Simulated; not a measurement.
## AlRh: the effect of functional

Crystal: AlRh.

```
CELL_PARAMETERS angstrom
2.91654 0.00000 0.00000
0.00000 2.91654 0.00000
0.00000 0.00000 2.91654
ATOMIC_POSITIONS crystal
Rh 0.50000 0.50000 0.50000
Al 0.00000 0.00000 0.00000
```

The cell comes from a database or a generator and needn't be the stable form of this composition.

The cell isn't the ideal one: volume scaled by 0.94.

Alike in all runs:

| Item | Value |
| --- | --- |
| Program | unnamed code |
| Task | single point |
| Potentials or basis | built-in PAW |
| k mesh | 9 × 9 × 9 |
| Occupations | fermi-dirac, width 0.05 eV |
| Spin | no spin polarisation |

```csv
functional,cutoff,pressure (GPa)
LDA,420 eV (not typed: the program's choice for these potentials),7.9
PBEsol,420 eV (not typed: the program's choice for these potentials),?
r2SCAN,500 eV (not typed: the program's choice for these potentials),15.2
```

Q: What does the run with functional PBEsol give?

A: Pressure 13.5 GPa.

Caveats: the PAW data sets come from PBE, with cores solved anew for the run's functional, which leaves a small shift of forces and pressure.

Wall-clock times with 2 atoms in the input: LDA single point, 0.98 s; PBEsol single point, 1.7 s; r2SCAN single point, 2.9 s. They ran on one thread of Intel Xeon at 2.3 GHz. This isn't a like-for-like benchmark. The hosts were shared, so the times are rough. The program was a development build.
